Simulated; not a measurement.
Simulated. Plane-wave DFT: an element X is put into a periodic supercell of the crystal below and the atoms relax. X is one of the candidates, and is told by the neutral defect's formation energy over the elements (uncorrected), its moments where the run had spin, and its relaxed neighbours, eight at most.

```
cell
1.0
     2.3869    1.3781    4.3383
    -2.3869    1.3781    4.3383
     0.0000   -2.7562    4.3383
Al O
4 6
Direct
  0.1479 0.1479 0.1479
  0.3521 0.3521 0.3521
  0.6479 0.6479 0.6479
  0.8521 0.8521 0.8521
  0.9441 0.5559 0.2500
  0.4441 0.7500 0.0559
  0.5559 0.2500 0.9441
  0.2500 0.9441 0.5559
  0.7500 0.0559 0.4441
  0.0559 0.4441 0.7500
```

- host atoms in supercell: 40
- functional: PBEsol
- wave cutoff: 420 eV
- k mesh: 2, 2, 2
- k shift: 0.5, 0.5, 0.5 mesh steps
- gaussian smearing: 0.02 eV
- start displacement: 0 angstrom
- electrons started on: no chosen atoms
- candidate elements: Na, S, Cl, Fe, Cu, Bi
- found formation energy: 6.799 eV
- found largest move from host sites: 0.285 angstrom

```json
{"supercell vector": "A", "supercell times a (host cell vectors)": "-1", "supercell times b (host cell vectors)": "1", "supercell times c (host cell vectors)": "1"}
{"supercell vector": "B", "supercell times a (host cell vectors)": "1", "supercell times b (host cell vectors)": "-1", "supercell times c (host cell vectors)": "1"}
{"supercell vector": "C", "supercell times a (host cell vectors)": "1", "supercell times b (host cell vectors)": "1", "supercell times c (host cell vectors)": "-1"}
```

```json
{"change element": "X", "change kind": "on O", "change place a (host cell vectors)": "0.9441", "change place b (host cell vectors)": "0.5559", "change place c (host cell vectors)": "0.25"}
```

```csv
found neighbour element,found neighbour distance (angstrom)
Al,2.078
Al,2.078
Al,2.165
Al,2.165
O,2.684
O,2.684
O,2.718
O,2.718
```

Which element is X?

S.

Caveats: the atoms kept the symmetry of the start, so a distorted state could lie lower; the supercell is small.

Run times: 4 timed runs behind this (inputs of 10 to 40 atoms) needed 1.4 to 23 s of wall time each, on 8 threads of Arm Neoverse V1. Among them: PBEsol single point (40 atoms), 1.4 s; PBEsol cell relaxation (10 atoms), 8.8 s; PBEsol relaxation (40 atoms), 23 s. Launch command: `dft run input.yaml --threads 8 --pin off --max-ram 16384MiB --backend cpu --events-out ev --progress --plain --runs-dir out`. This isn't a like-for-like benchmark. The machines were shared with other jobs. The program was a development build.
